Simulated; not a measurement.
## AgO: all-electron results

```
Ag O
1.0
     0.00000    2.40800    2.40800
     2.40800    0.00000    2.40800
     2.40800    2.40800    0.00000
Ag O
1 1
Direct
  0.00000 0.00000 0.00000
  0.75000 0.75000 0.75000
```

Atom numbers follow the list: Ag1, O2.

The cell comes from COD entry 7109246, which wasn't checked; take it as a given geometry.

Methods: DFT, PBE, all-electron LAPW, scalar-relativistic; DFT, PBE, PAW with the program's default frozen-core files, scalar-relativistic.

For LAPW: a Γ-centred 9×9×9 k mesh, Fermi–Dirac smearing of 0.02 eV, basis error target 0.5 meV/atom, no spin polarisation. PAW takes a cutoff of 420 eV at this cell. The runs share mesh, smearing and spin set-up. Values come from LAPW unless marked.

* Pressure at this cell: 179.8 kbar
* Band gap: none: with an odd electron count and no spin polarisation the bands can't all be full, a metal in this set-up (spin order or a larger cell could open a gap)
* Density of states at the Fermi level (0.2 eV bin): 2.26 states/eV per cell
* Löwdin charges (with 0.14 e of the cell spilling out of the atomic basis, so their sizes and signs hang on that basis): Ag1 1.03, O2 -0.89 e
* Bader charges (from the PAW run): Ag1 +0.87, O2 -0.87 e
* Volume per atom: 94.2 bohr³

Run times: of two timed runs behind this (inputs of 2 atoms), the shorter took 18 s of wall time and the longer 26 s, on one thread (processor not recorded). The program was a development build.
